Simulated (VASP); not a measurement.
Here is a VASP 6.6.1 calculation.

POSCAR

```
CaC2
1.0
   -1.8891286535      2.4354865550      2.6649186780
    1.8891286535     -2.4354865550      2.6649186780
    1.8891286535      2.4354865550     -2.6649186780
Ca C
1 2
Direct
    0.0000000000      0.0000000000      0.0000000000
    0.3718310098      0.5000000000      0.8718310098
    0.6281689902      0.5000000000      0.1281689902
```

File INCAR.step1:

```
PREC     = Accurate       # precision mode
ENCUT    = 520            # plane-wave cutoff, eV
ISMEAR   = 0              # smearing method
SIGMA    = 0.02           # smearing width, eV
LREAL    = F              # projectors in reciprocal space
LASPH    = T              # aspherical terms in the spheres
NELM     = 100            # most SCF steps
NBANDS   = 16             # bands
GGA      = PE             # functional
ALGO     = Normal         # electronic algorithm
EDIFF    = 1E-4           # SCF threshold, eV
LWAVE    = T              # write WAVECAR
LCHARG   = F              # write CHGCAR
```

Contents of INCAR.step2:

```
PREC     = Accurate       # precision mode
ENCUT    = 520            # plane-wave cutoff, eV
EDIFF    = 1E-6           # SCF threshold, eV
ISMEAR   = 0              # smearing method
SIGMA    = 0.02           # smearing width, eV
LREAL    = F              # projectors in reciprocal space
LASPH    = T              # aspherical terms in the spheres
NELM     = 100            # most SCF steps
ALGO     = Normal         # electronic algorithm
ISIF     = 2              # what is computed and relaxed
LWAVE    = F              # write WAVECAR
LCHARG   = F              # write CHGCAR
METAGGA  = R2SCAN         # meta-GGA
LMIXTAU  = T            
NBANDS   = 16             # bands
ISTART   = 1
```

Contents of KPOINTS:

```
regular mesh
0
Gamma
  8 8 8
```

Potentials or basis: VASP PAW PBE potentials, release 64 (Ca_sv, C).

The run is started by

```console
$ cat potpaw_PBE.64/Ca_sv/POTCAR potpaw_PBE.64/C/POTCAR > POTCAR
$ cp INCAR.step1 INCAR
$ mpirun -np 1 vasp_std > vasp.out
$ cp INCAR.step2 INCAR
$ mpirun -np 1 vasp_std > vasp.out
```

Question: Estimate the largest force.

Answer: 0.167 eV/Å.

Question: Predict the band gap on the k mesh.

Answer: 2.77 eV, indirect (least direct gap 2.98 eV).

Question: Estimate the pressure.

Answer: 0.5 GPa.

Stress tensor (GPa, compression positive):
```
0.30 0.00 0.00
0.00 0.99 0.00
0.00 0.00 0.31
```

Caveat: the standard files for N, O and F lose accuracy on very short bonds; the PAW data sets were made with another functional, which shifts forces and pressure a little. A k mesh can miss the band edges.

The r2SCAN single point behind this (3 atoms in its input) took 3.3 min on one MPI rank of Intel Xeon Platinum 8488C (Sapphire Rapids). The host was shared with other jobs, which can slow a run.
